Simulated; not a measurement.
Structures of Al$_{2}$O$_{3}$: which is lowest?

Plane-wave DFT with scalar-relativistic PAW potentials, cutoff 500 eV, Γ-centred meshes chosen by cell and gap, Gaussian smearing with energies taken to zero width. Every cell was relaxed (cell and atoms) in a run of its own, within the symmetry of its start. Functional: r2SCAN.

Relaxed structures (starts from databases or built by putting these elements on another compound's sites):
A. R-3, 10 atoms in the computed cell, a = 4.802 Å, c = 13.405 Å; sites (symmetry × multiplicity) Al -3. × 3 + -3. × 3 + 3. × 6, O 1 × 18; start: database
B. Cmc2_1, 10 atoms in the computed cell, a = 9.669 Å, b = 5.511 Å, c = 4.930 Å; sites (symmetry × multiplicity) Al 1 × 8, O 1 × 8 + m.. × 4; start: database
C. R3m, 5 atoms in the computed cell, a = 3.003 Å, c = 17.340 Å; sites (symmetry × multiplicity) Al 3m × 3 + 3m × 3, O 3m × 3 + 3m × 3 + 3m × 3; start: database
D. Pnnm, 10 atoms in the computed cell, a = 4.629 Å, b = 9.609 Å, c = 2.995 Å; sites (symmetry × multiplicity) Al ..m × 4, O ..2/m × 2 + ..m × 4; start: database
E. P-3m1, 5 atoms in the computed cell, a = 2.864 Å, c = 6.839 Å; sites (symmetry × multiplicity) Al 3m. × 2, O -3m. × 1 + 3m. × 2; start: built
F. R-3c, 10 atoms in the computed cell, a = 4.759 Å, c = 12.995 Å; sites (symmetry × multiplicity) Al 3. × 12, O .2 × 18; start: database
G. P-6m2, 5 atoms in the computed cell, a = 2.856 Å, c = 7.661 Å; sites (symmetry × multiplicity) Al 3m. × 2, O -6m2 × 1 + 3m. × 2; start: database

Rank them by energy. Could pressure change the order?

| structure | group | E − E(lowest) (meV/atom) | V (Å³/atom) | gap on mesh (eV) |
| --- | --- | --- | --- | --- |
| F | R-3c | 0.0 | 8.50 | 7.14 |
| A | R-3 | 79 | 8.92 | 6.90 |
| B | Cmc2_1 | 97 | 13.13 | 4.97 |
| C | R3m | 106 | 9.03 | 5.07 |
| D | Pnnm | 133 | 13.32 | 4.12 |
| E | P-3m1 | 224 | 9.72 | 5.66 |
| G | P-6m2 | 254 | 10.82 | 5.66 |

F is lowest, 79 meV/atom under A. The lowest is also the densest of these, so pressure wouldn't bring one of the others in at first order. Other structures may lie lower than all of these, and vibrations aren't counted.

Time and hardware: 7 timed runs behind this (r2SCAN cell relaxation; inputs of 5 to 10 atoms) needed 14 s to 4.1 min of wall time each (median 56 s), on 1 to 2 threads of various Arm Neoverse and Intel Xeon processors. Launch command of the longest: `dft run input.yaml --threads 1 --pin off --max-ram 2560MiB --backend cpu --events-out ev --progress --plain --runs-dir out`. The hosts were shared with other jobs. The program was a development build.
